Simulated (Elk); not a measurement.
## Deep levels in PrIn

```
Pr In
1.0
     3.89873    0.00000    0.00000
     0.00000    3.89873    0.00000
     0.00000    0.00000    3.89873
Pr In
1 1
Direct
  0.50000 0.50000 0.50000
  0.00000 0.00000 0.00000
```

Atom numbers follow the list: Pr1, In2.

Conventional cell: a = 3.899 Å, b = 3.899 Å, c = 3.899 Å, α = 90.00°, β = 90.00°, γ = 90.00°. Pr (atom 1) is surrounded by 8 In at 3.38 Å. Around In (atom 2) lie 8 Pr at 3.38 Å.

The cell is the one relaxed in the Materials Project (mp-20023), not relaxed further here; entries there can be hypothetical.

Where the f shell is localised, expect the real compound to differ from this run without U.

Runs of this kind can end on a higher state of the open shell or of the magnetic order, so this needn't be the ground state of the method.

Theory: DFT, PBE, all-electron APW+lo, Dirac cores, scalar-relativistic bands in Elk 11.2.3 with local patches.

Settings: a Γ-centred 8×8×8 k mesh, Fermi–Dirac smearing of 0.0272 eV, R·Kmax = 8 on the mean sphere radius, lmax = 10, spin-polarised from start moments Pr1 up, ending with a cell moment of 2.73 μB; no run of a second program bears this one out, and levels, gaps and moments can depend on Elk's basis and start.

Levels are Kohn–Sham eigenvalues in eV below the Fermi level. Cores are solved by the Dirac equation on point nuclei, without Breit or QED terms; the bands are scalar-relativistic. These are initial-state values: measured binding energies are usually larger (except deep s levels of the heaviest atoms), while splittings and shifts carry over better.

In2 (sphere radius 2.60 bohr, 47.41 e inside): 1s 27732.9, 2s 4147.6, 2p1/2 3867.5, 2p3/2 3656.6, 3s 783.47, 3p1/2 670.45, 3p3/2 632.36, 3d3/2 432.54, 3d5/2 424.74, 4s 115.04

**Question.** List the core levels of Pr1.

**Answer.** 1s 41778.5, 2s 6717.3, 2p1/2 6348.0, 2p3/2 5865.8, 3s 1448.91, 3p1/2 1291.96, 3p3/2 1196.43, 3d3/2 922.73, 3d5/2 902.15, 4s 287.18, 4p1/2 228.40, 4p3/2 207.76, 4d3/2 111.22, 4d5/2 107.58.

**Question.** What are the spin–orbit splittings of the core shells of In2?

**Answer.** 2p 210.9 eV, 3p 38.1 eV, 3d 7.8 eV.

Run time: the Elk run behind this (2 atoms in its input) took 4.1 min on one thread (processor not recorded).
